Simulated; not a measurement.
A 4-atom cell of GaP (P6_3mc) from a materials database, relaxed with r2SCAN, was run in a plane-wave code under altered settings. All numbers are computed, without spin polarisation but where a row says otherwise.

```
Ga P
1.0
     3.84212    0.00000    0.00000
    -1.92106    3.32737    0.00000
     0.00000    0.00000    6.33696
Ga P
2 2
Direct
  0.66667 0.33333 0.50009
  0.33333 0.66667 0.00009
  0.66667 0.33333 0.87391
  0.33333 0.66667 0.37391
```

The base run's other keys:
```yaml
kpoints:
  mp_grid: { grid: [6, 6, 2] }
hamiltonian:
  xc: hse06
scf:
  occupations: { method: fixed }
  n_extra_bands: 5
```

It takes 16 iterations with 1581 plane waves at 420 eV and 14 k points, and leaves a mean stress of +0.63 GPa. The gap over this mesh is 2.175 eV. It ran on 4 threads of Arm Neoverse N1, on a shared host.

Outcomes, with energy and stress as changes against the base:
```
                                    setting    outcome  ΔF (meV/atom)  Δ mean stress (GPa)  gap on the mesh (eV)  iterations  wall time
   PBE hybrid, exx coeff 0.1, omega 0.3 1/Å  converged              –                 +1.1                 1.615          13       28 s
PBE hybrid, exx coeff 0.4, omega 0.2078 1/Å  converged              –                 -1.0                 2.658          19       33 s
   PBE hybrid, exx coeff 0.3, omega 0.3 1/Å  converged              –                  0.0                 2.136          16       30 s
                           basis.xc_grid: 1  converged            0.0                  0.0                 2.175          16       29 s
```
A dash marks a value that wasn't obtained or can't be compared. Stress is positive in compression. The base took 29 s. The base's mesh is coarse for a hybrid, so its own values aren't converged.

- PBE hybrid, exx coeff 0.1, omega 0.3 1/Å. That is 10 % exact exchange, screened with ω = 0.3 1/Å, against HSE06's 25 % screened at 0.208 1/Å. The mean stress moves by +1.1 GPa and the gap on the mesh by -0.560 eV (to 1.615). Totals of different functionals aren't comparable.
- PBE hybrid, exx coeff 0.4, omega 0.2078 1/Å. That is 40 % exact exchange, screened with ω = 0.2078 1/Å, against HSE06's 25 % screened at 0.208 1/Å. The mean stress moves by -1.0 GPa and the gap on the mesh by +0.483 eV (to 2.658). Totals of different functionals aren't comparable.
- PBE hybrid, exx coeff 0.3, omega 0.3 1/Å. That is 30 % exact exchange, screened with ω = 0.3 1/Å, against HSE06's 25 % screened at 0.208 1/Å. The mean stress moves by 0.0 GPa and the gap on the mesh by -0.039 eV (to 2.136). Totals of different functionals aren't comparable.

Within 1 meV an atom, 0.1 GPa and 0.005 eV of the base stay: basis.xc_grid: 1.

The runs are scalar-relativistic, without spin-orbit coupling.

The program warns that its thresholds are loose for a hybrid's stress.

The meshes of the hybrids are coarse, so their gaps aren't converged to the digits shown.
